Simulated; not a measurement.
Level of theory: DFT PBE, scalar-relativistic, plane waves, PAW. Settings: cutoff 420 eV, Γ-centred meshes spaced at most about 0.3 Å⁻¹, and about 0.25 Å⁻¹ or finer for metals (2π included), Gaussian smearing. Collinear spin in cells that started with moments and kept them past the coarse steps, no spin elsewhere.

These are static total energies at zero pressure. Lower structures may exist.

**Question.** Order these relaxed structures of MnGa₄ by energy, lowest first, with the energy over the lowest of them.
A.

```
Mn Ga
1.0
    -2.79814    2.79814    2.79814
     2.79814   -2.79814    2.79814
     2.79814    2.79814   -2.79814
Mn Ga
1 4
Direct
  0.00000 0.00000 0.00000
  0.00000 0.00000 0.50000
  0.00000 0.50000 0.00000
  0.50000 0.00000 0.00000
  0.50000 0.50000 0.50000
```

B.

```
Mn Ga
1.0
     6.03400    0.00000    0.00000
     0.00000    6.03400    0.00000
     0.00000    0.00000    2.83878
Mn Ga
1 4
Direct
  0.00000 0.00000 0.00000
  0.79802 0.50000 0.00000
  0.20198 0.50000 0.00000
  0.50000 0.79802 0.00000
  0.50000 0.20198 0.00000
```

C.

```
Mn Ga
1.0
     5.52288    0.00000    0.00000
    -2.76144    4.78295    0.00000
     0.00000    0.00000    4.91028
Mn Ga
1 4
Cartesian
  0.0000 0.0000 0.0000
  0.0000 0.0000 2.4551
  2.7614 0.0000 2.4551
  -1.3807 2.3915 2.4551
  1.3807 2.3915 2.4551
```

D.

```
Mn Ga
1.0
     4.00662    0.00000    0.00000
    -2.00331    3.46983    0.00000
     0.00000    0.00000    7.32155
Mn Ga
1 4
Direct
  0.00000 0.00000 0.00000
  0.33333 0.66667 0.14207
  0.66667 0.33333 0.85793
  0.00000 0.00000 0.33474
  0.00000 0.00000 0.66526
```

**Answer.** A (0 meV/atom), D (275 meV/atom), B (583 meV/atom), C (735 meV/atom). Forms: A Im-3m, moments up to 0.7 μB; D P-3m1, moments up to 2.6 μB; B P4/mmm, moments up to 4.2 μB; C P6/mmm, moments up to 3.9 μB. Counting all near atoms (those within 1.25 times the shortest distance at each site; a plus sign parts nearer from farther groups; a slash parts the counts of unlike sites): A has Mn 8, Ga 2+6; D has Mn 8, Ga 2+3/6+3; B has Mn 2+8, Ga 3+2; C has Mn 2, Ga 6/2+6.

Another magnetic order may lie lower. The Im-3m cell at 17.5 Å³/atom was relaxed from a Materials Project cell. Cells relaxed within their symmetry can be saddle points. Some structure types and database cells were kept out of the candidates from the start, so a known form may be missing.

Run times: 4 of the runs behind this (PBE cell relaxation; inputs of 5 atoms) took 32 s to 1.9 min of wall time each, on one thread of AMD EPYC 9R45 (Zen 5). Launch command: `dft run input.yaml --threads 1 --pin off --max-ram 2560MiB --backend cpu --events-out ev --progress --plain --runs-dir out`. The hosts were shared, and the program was a development build.
